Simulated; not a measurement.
# ZnCdSe2 (R3m): reference runs

Reference runs on ZnCdSe2: the cell as given and a disturbed copy.

All numbers are computed with an electronic-structure code; they aren't measurements. Logs are shortened: lines on timing, memory, paths and dates and some standing lists are left out, and cuts for length are marked.

## Step 1: Starting point

The structure is trigonal, space group R3m (No. 160). Conventional cell: a = 4.225 Å, b = 4.225 Å, c = 20.751 Å, α = 90.00°, β = 90.00°, γ = 120.00°. Cd (site symmetry 3m) has 4 Se at 2.64 to 2.69 Å as nearest neighbours. Se (site symmetry 3m) is surrounded by 1 Zn at 2.47 Å and 3 Cd at 2.64 Å. Se (site symmetry 3m) is surrounded by 3 Zn at 2.55 Å and 1 Cd at 2.69 Å. Around Zn (site symmetry 3m) lie 4 Se at 2.47 to 2.55 Å.

The cell comes from a database or a generator and needn't be the stable form of this composition.

## Step 2: Single point, PBE

Contents of input.yaml:

```yaml
crystal:
  lattice:
    - [2.1124767937, 1.2196390455, 6.9168359716]
    - [-2.1124767937, 1.2196390455, 6.9168359716]
    - [0.0, -2.439278091, 6.9168359716]
  atoms:
    - { symbol: Cd, position: [0.999172, 0.999172, 0.999172] }
    - { symbol: Se, position: [0.380978, 0.380978, 0.380978] }
    - { symbol: Se, position: [0.869654, 0.869654, 0.869654] }
    - { symbol: Zn, position: [0.500196, 0.500196, 0.500196] }
hamiltonian:
  xc: pbe
  pseudopotentials: { kind: paw }
kpoints:
  mp_grid: { grid: [7, 7, 7] }
scf:
  occupations: { method: fermi_dirac, width: 0.05 }
output:
  forces: true
  stress: true
  eigenvalues: true
```

Potentials or basis: built-in PAW.

Command:

```sh
$ dft run input.yaml --threads 2 --pin off --max-ram 5120MiB --backend cpu --events-out ev --progress --plain --runs-dir out
```

The program printed:

```text
Warning: RAYON_NUM_THREADS=2 ignored (pool sized by the plan → 2); use --threads N
basis.fft_grid_basis auto: the FFT boxes are laid along the combinations [[1, 0, -1], [0, 1, -1], [0, 0, 1]] of the cell's own vectors, 4.225, 4.225 and 7.334 Å long. The dense box has 30×30×50 points. Along the cell's own vectors, as sized, it would have 50×50×50, 2.78 times as many. Of the 6 symmetry operations that the crystal satisfies within crystal.symmetry.tolerance (time reversal apart; of a slab, those that keep its plane) the dense box along the cell's own vectors carries 6, and the one as laid loses 4 of those. basis.fft_grid_basis: typed keeps the cell's own vectors: state it where this run's energies or levels are differenced outside the engine with another run's, or held beside a run that keeps those vectors.
Engine: dft, aarch64-unknown-linux-gnu
Pseudopotentials: kind: paw
Pseudopotential: Cd, paw, valence charge 20, recommended cutoff 420 eV (normal), Cd.paw
Pseudopotential: Se, paw, valence charge 16, recommended cutoff 420 eV (normal), Se.paw
Pseudopotential: Zn, paw, valence charge 12, recommended cutoff 420 eV (normal), Zn.paw
Functional definition: PBE
  parameter kappa = 0.804
  parameter beta = 0.06672455060314922
  exchange = pbe_x(kappa = kappa, mu = beta*pi^2/3)
  correlation = pbe_c(beta = beta)
Crystal: 4 atoms, lattice volume = 106.926 Å³
Basis set: ecut = 420 eV, 2105 PW (Γ), FFT grids on a1−a3, a2−a3, a3, exchange–correlation on 60×60×100 points (8 copies of the dense FFT grid, shifted against one another)
Bands: 39, of which v1, the nominal top of the filled ones, is band 32 counted from 1 (31 counted from 0)
Symmetry: 6 space group operations
Space group: R3m (ITA 160), of the structure as read, at distance tolerance 4.7e-5 Å
k-points: 44 of 343 (time reversal used)
Non-local potential: Cd, projectors of the file, l = 0: 3, l = 1: 2, l = 2: 2, l = 3: 1
Non-local potential: Se, projectors of the file, l = 0: 2, l = 1: 2, l = 2: 3, l = 3: 1
Non-local potential: Zn, projectors of the file, l = 0: 2, l = 1: 2, l = 2: 3, l = 3: 1
PAW form: soft (Blöchl's): semilocal exchange-correlation on the pseudo side does not see the compensation charge
PAW one-centre angular grid: Cd, 590 points (default); XC on 64 Gauss nodes
PAW one-centre angular grid: Se, 590 points (default); XC on 64 Gauss nodes
PAW one-centre angular grid: Zn, 590 points (default); XC on 64 Gauss nodes
Initial density: superposition of atomic densities (neutral atoms: chi_scale 0, normalization atom), corrected by the library's trained network
Initial wavefunctions: pseudopotential atomic-orbital guess
Functional: x = pbe(κ = 0.804, μ = 0.2195149727645171), c = pbe(β = 0.06672455060314922)
SCF iter   1: F=—  HF=-22514.231446 eV  |F-HF|=—  |Δ(HF+E_count)|=         —  Δρ=9.03e-4  dr2=1.69e-3  ethr=1.77e-3  ⟨swp⟩=6.5  Hψ=6519  notcnv=0  defer=4
preconditioner: auto → Resta (q_TF=auto, 2.505 Å⁻¹)  ε∞=4.6  [insulator: Δε(μ)=0.611 eV  Ē_g=11.411 eV  σ=0.050 eV  W_gap=0.99  n_scr=28 (ndim 8)  ℏωp=21.5 eV  f_vac=0.177  D(μ)=0.00/eV (n_scr^D=0)  ε∞_Penn≈4.6]
SCF iter   2: F=—  HF=-22514.232284 eV  |F-HF|=—  |Δ(HF+E_count)|=   8.38e-4  Δρ=5.51e-4  dr2=5.47e-4  ethr=2.64e-6  ⟨swp⟩=2.0  Hψ=2988  notcnv=0  defer=20
SCF iter   3: F=—  HF=-22514.232385 eV  |F-HF|=—  |Δ(HF+E_count)|=   1.00e-4  Δρ=3.55e-4  dr2=8.32e-5  ethr=8.55e-7  ⟨swp⟩=2.0  Hψ=2427  notcnv=0  defer=1
automatic band count: iteration 3 solves 38 bands in place of 39: the levels show a gap, and the empty bands left out lie too high to hold charge; the band table lists the bands solved (type scf.n_extra_bands for more)
SCF iter   4: F=—  HF=-22514.232385 eV  |F-HF|=—  |Δ(HF+E_count)|=   4.09e-7  Δρ=1.38e-4  dr2=2.37e-5  ethr=1.30e-7  ⟨swp⟩=2.0  Hψ=2145  notcnv=0  defer=1
SCF iter   5: F=—  HF=-22514.232395 eV  |F-HF|=—  |Δ(HF+E_count)|=   9.80e-6  Δρ=7.22e-5  dr2=7.86e-6  ethr=3.71e-8  ⟨swp⟩=2.0  Hψ=2080  notcnv=0  defer=1
SCF iter   6: F=—  HF=-22514.232406 eV  |F-HF|=—  |Δ(HF+E_count)|=   1.08e-5  Δρ=3.87e-5  dr2=1.71e-6  ethr=1.23e-8  ⟨swp⟩=2.0  Hψ=2415  notcnv=0  defer=1
SCF iter   7: F=—  HF=-22514.232408 eV  |F-HF|=—  |Δ(HF+E_count)|=   1.88e-6  Δρ=1.02e-5  dr2=1.38e-7  ethr=2.68e-9  ⟨swp⟩=2.0  Hψ=3000  notcnv=0  defer=1
SCF iter   8: F=-22514.232408 eV  HF=-22514.232408 eV  |F-HF|=5.51e-9  |Δ(HF+E_count)|=   2.03e-7  Δρ=3.05e-6  dr2=1.21e-8  ethr=1.56e-10  ⟨swp⟩=6.1  Hψ=6949  notcnv=0
SCF 1 converged in 8 iterations: F = -22514.232408 eV  dr2 = 1.21e-8
SCF converged after 8 iterations
Free energy (F): -22514.232408 eV
Harris-Foulkes:  -22514.232408 eV  (|F-HF|=5.51e-9)
Internal energy: -22514.232388 eV  (E = F + TS)
E sigma→0 (E₀):  -22514.232398 eV
Entropy (-TS):   -0.000020 eV (-0.005 meV/atom)
Fermi energy:    6.896090 eV
--- Per-component energies (eV) ---
  E_band       = -1306.952242
  E_kinetic    = 871.709514
  E_local      = -11000.210308  (includes V_loc(G=0)·N_el)
  E_nonlocal   = -542.973347
  E_hartree    = 5167.243306
  E_xc         = -521.213863
  E_vxc        = -468.426736  (∫ρ·V_xc dr)
  E_paw        = -9735.211514  (= ΣΔE_a)
  E_vpaw       = -501.538237  (= ΣTr[D̂ρ^β])
  E_aug_tail   = -0.001529  (compensation charges beyond the density's cutoff)
  E_ewald      = -6753.574648
  E_smearing   = -0.000020  (= −TS)
  E_closure    = 0.000000  (closes the sum)
  Σ components = -22514.232408   (vs F -22514.232408, Δ=0.00e0)
--- Forces (eV/Å), atoms counted from 1 ---
  atom   1  Cd    -0.00000000    -0.00000000    -0.08301500
  atom   2  Se     0.00000000     0.00000000     0.01242516
  atom   3  Se     0.00000000     0.00000000     0.03839728
  atom   4  Zn    -0.00000000    -0.00000000     0.03219321
  max |Σ_I F_I| component: 6.50e-7 eV/Å
--- Stress (GPa, compression-positive) ---
       -0.305200       0.000000       0.000000
        0.000000      -0.305200      -0.000000
        0.000000      -0.000000      -0.183576
  P = ⅓ Tr σ = -0.2647 GPa (-2.647 kbar)
--- Band table (eV; the first three rows and the last of 44) ---
  k-point 0: bands = ["-95.0473", "-56.1182", "-56.1182", "-56.1123", "-40.2654", "-40.2654", "-40.2561", "-40.2561", "-40.2557", "-40.0701", "-40.0634", "-40.0634", "-40.0498", "-40.0498", "-6.1278", "-5.5920", "-1.2746", "-1.2746", "-1.0723", "-0.9719", "-0.9719", "0.2158", "0.2158", "0.4057", "0.4414", "0.4414", "1.9869", "5.6863", "5.6863", "6.4245", "6.5428", "6.5428", "7.1676", "8.9254", "12.2742", "12.2742", "12.2947", "13.0469"]
  k-point 1: bands = ["-95.0473", "-56.1183", "-56.1183", "-56.1123", "-40.2654", "-40.2654", "-40.2561", "-40.2561", "-40.2556", "-40.0701", "-40.0634", "-40.0634", "-40.0498", "-40.0498", "-6.0462", "-5.5598", "-1.2489", "-1.2390", "-1.0587", "-0.9736", "-0.9697", "0.2247", "0.2348", "0.4038", "0.4413", "0.4449", "2.1289", "4.8187", "5.3325", "5.5229", "6.2717", "6.2967", "8.3816", "9.7045", "11.8396", "12.3773", "12.6980", "12.7444"]
  k-point 2: bands = ["-95.0473", "-56.1184", "-56.1183", "-56.1122", "-40.2654", "-40.2653", "-40.2561", "-40.2561", "-40.2556", "-40.0701", "-40.0634", "-40.0634", "-40.0498", "-40.0498", "-5.8427", "-5.4982", "-1.1971", "-1.1579", "-1.0261", "-0.9560", "-0.9458", "0.2567", "0.2753", "0.3995", "0.4452", "0.4743", "2.3684", "3.7317", "4.0672", "5.2018", "5.6892", "5.8032", "9.5079", "10.3428", "11.4285", "12.3386", "13.2612", "13.5518"]
  k-point 43: bands = ["-95.0473", "-56.1183", "-56.1183", "-56.1123", "-40.2654", "-40.2654", "-40.2561", "-40.2561", "-40.2556", "-40.0701", "-40.0634", "-40.0634", "-40.0498", "-40.0498", "-5.9070", "-5.7132", "-1.2479", "-1.2345", "-1.1357", "-0.9742", "-0.9684", "0.2190", "0.2312", "0.2705", "0.4353", "0.4404", "3.4271", "3.8412", "5.1686", "5.5985", "5.7752", "6.1938", "9.3179", "9.7855", "11.3525", "12.4140", "12.7534", "12.9240"]
```

Run time: 7.4 s. Hardware: 2 threads of Arm Neoverse V2, shared host; peak memory 0.44 GiB.

Results:

```yaml
Free_energy: -22514.2324 eV
Pressure: -0.3 GPa
Largest_force: 0.083 eV/Å
Band_gap_on_the_k_mesh: 0.62 eV, direct
```

Forces in eV/Å, atoms in the order of the input:
```
Cd   0.000  0.000 -0.083
Se   0.000  0.000  0.012
Se   0.000  0.000  0.038
Zn   0.000  0.000  0.032
```

Caveat: odd divisions of the mesh miss points on the zone boundary, where band edges often lie, so the gap on the mesh can be too wide. As with any semilocal functional, this PBE gap is likely too small.

## Step 3: Single point, PBE (atoms moved at random, drawn with an rms of 0.05 Å)

Contents of input.yaml:

```yaml
crystal:
  lattice:
    - [2.1124767937, 1.2196390455, 6.9168359716]
    - [-2.1124767937, 1.2196390455, 6.9168359716]
    - [0.0, -2.439278091, 6.9168359716]
  atoms:
    - { symbol: Cd, position: [0.999872, 1.004644, 0.989437] }
    - { symbol: Se, position: [0.375064, 0.386025, 0.379968] }
    - { symbol: Se, position: [0.866573, 0.864695, 0.876309] }
    - { symbol: Zn, position: [0.493777, 0.510856, 0.493207] }
hamiltonian:
  xc: pbe
  pseudopotentials: { kind: paw }
kpoints:
  mp_grid: { grid: [7, 7, 7] }
scf:
  occupations: { method: fermi_dirac, width: 0.05 }
output:
  forces: true
  stress: true
  eigenvalues: true
```

Potentials or basis: built-in PAW.

Command:

```sh
$ dft run input.yaml --threads 2 --pin off --max-ram 5120MiB --backend cpu --events-out ev --progress --plain --runs-dir out
```

The program printed:

```text
Warning: RAYON_NUM_THREADS=2 ignored (pool sized by the plan → 2); use --threads N
basis.fft_grid_basis auto: the FFT boxes are laid along the combinations [[1, 0, -1], [0, 1, -1], [0, 0, 1]] of the cell's own vectors, 4.225, 4.225 and 7.334 Å long. The dense box has 30×30×50 points. Along the cell's own vectors, as sized, it would have 50×50×50, 2.78 times as many. basis.fft_grid_basis: typed keeps the cell's own vectors: state it where this run's energies or levels are differenced outside the engine with another run's, or held beside a run that keeps those vectors.
[... 10 set-up lines as earlier in the session ...]
Crystal: 4 atoms, lattice volume = 106.926 Å³
Basis set: ecut = 420 eV, 2105 PW (Γ), FFT grids on a1−a3, a2−a3, a3, exchange–correlation on 60×60×100 points (8 copies of the dense FFT grid, shifted against one another)
Bands: 39, of which v1, the nominal top of the filled ones, is band 32 counted from 1 (31 counted from 0)
Symmetry: 1 space group operations
Space group: P1 (ITA 1), of the structure as read, at distance tolerance 4.7e-5 Å
k-points: 172 of 343 (time reversal used)
[... 10 set-up lines as earlier in the session ...]
[... 11 lines left out ...]
SCF converged after 8 iterations
Free energy (F): -22514.223384 eV
Harris-Foulkes:  -22514.223384 eV  (|F-HF|=5.34e-9)
Internal energy: -22514.223364 eV  (E = F + TS)
E sigma→0 (E₀):  -22514.223374 eV
Entropy (-TS):   -0.000021 eV (-0.005 meV/atom)
Fermi energy:    6.901122 eV
--- Per-component energies (eV) ---
  E_band       = -1307.027052
  E_kinetic    = 871.732682
  E_local      = -11000.495468  (includes V_loc(G=0)·N_el)
  E_nonlocal   = -542.991022
  E_hartree    = 5167.332081
  E_xc         = -521.227038
  E_vxc        = -468.443311  (∫ρ·V_xc dr)
  E_paw        = -9735.187427  (= ΣΔE_a)
  E_vpaw       = -501.494878  (= ΣTr[D̂ρ^β])
  E_aug_tail   = -0.001528  (compensation charges beyond the density's cutoff)
  E_ewald      = -6753.385643
  E_smearing   = -0.000021  (= −TS)
  E_closure    = 0.000000  (closes the sum)
  Σ components = -22514.223384   (vs F -22514.223384, Δ=0.00e0)
--- Forces (eV/Å), atoms counted from 1 ---
  atom   1  Cd    -0.05372491    -0.14575678    -0.01866809
  atom   2  Se     0.06977370     0.13269433    -0.01443051
  atom   3  Se    -0.12886222     0.18212203    -0.01202012
  atom   4  Zn     0.11281205    -0.16905638     0.04511897
  max |Σ_I F_I| component: 3.20e-6 eV/Å
--- Stress (GPa, compression-positive) ---
       -0.698068      -0.014266      -0.015804
       -0.014266       0.028253       0.297546
       -0.015804       0.297546      -0.002273
  P = ⅓ Tr σ = -0.2240 GPa (-2.240 kbar)
--- Band table (eV; the first three rows and the last of 172) ---
  k-point 0: bands = ["-95.0477", "-56.1192", "-56.1182", "-56.1123", "-40.2725", "-40.2707", "-40.2644", "-40.2592", "-40.2575", "-40.0655", "-40.0606", "-40.0553", "-40.0430", "-40.0422", "-6.1311", "-5.5904", "-1.2801", "-1.2573", "-1.0783", "-0.9738", "-0.9717", "0.1974", "0.2251", "0.3972", "0.4340", "0.4348", "1.9646", "5.6021", "5.7600", "6.4124", "6.5309", "6.5642", "7.1703", "8.9425", "12.1944", "12.3020", "12.3529", "12.9897"]
  k-point 1: bands = ["-95.0477", "-56.1192", "-56.1183", "-56.1123", "-40.2725", "-40.2707", "-40.2644", "-40.2592", "-40.2575", "-40.0655", "-40.0606", "-40.0553", "-40.0429", "-40.0422", "-6.0487", "-5.5583", "-1.2442", "-1.2300", "-1.0630", "-0.9774", "-0.9700", "0.2072", "0.2447", "0.3966", "0.4338", "0.4366", "2.1037", "4.7553", "5.3208", "5.5808", "6.2572", "6.3163", "8.3886", "9.7235", "11.8502", "12.4294", "12.6670", "12.7871"]
  k-point 2: bands = ["-95.0477", "-56.1193", "-56.1184", "-56.1123", "-40.2725", "-40.2706", "-40.2644", "-40.2591", "-40.2575", "-40.0655", "-40.0607", "-40.0553", "-40.0429", "-40.0422", "-5.8428", "-5.4973", "-1.1791", "-1.1545", "-1.0304", "-0.9573", "-0.9537", "0.2427", "0.2867", "0.3917", "0.4371", "0.4650", "2.3272", "3.6902", "4.0471", "5.2436", "5.6768", "5.8197", "9.5442", "10.3866", "11.4167", "12.3613", "13.3114", "13.5288"]
  k-point 171: bands = ["-95.0477", "-56.1195", "-56.1183", "-56.1123", "-40.2724", "-40.2707", "-40.2644", "-40.2591", "-40.2575", "-40.0655", "-40.0606", "-40.0553", "-40.0429", "-40.0421", "-5.6036", "-5.5188", "-1.1769", "-1.1370", "-0.9942", "-0.9303", "-0.8401", "0.2805", "0.3019", "0.4040", "0.4482", "0.5041", "2.1769", "2.9145", "4.3938", "4.6972", "4.9612", "5.5041", "9.8588", "10.4107", "10.7747", "12.2130", "13.7308", "13.9132"]
```

Run time: 27 s. Hardware: 2 threads of Arm Neoverse V2, shared host; peak memory 0.73 GiB.

Results:

- Free energy: -22514.2234 eV
- Pressure: -0.2 GPa
- Largest force: 0.223 eV/Å
- Band gap on the k mesh: 0.61 eV, direct

Forces on the atoms (eV/Å):
```
Cd  -0.054 -0.146 -0.019
Se   0.070  0.133 -0.014
Se  -0.129  0.182 -0.012
Zn   0.113 -0.169  0.045
```

Caveat: odd divisions of the mesh miss points on the zone boundary, where band edges often lie, so the gap on the mesh can be too wide.
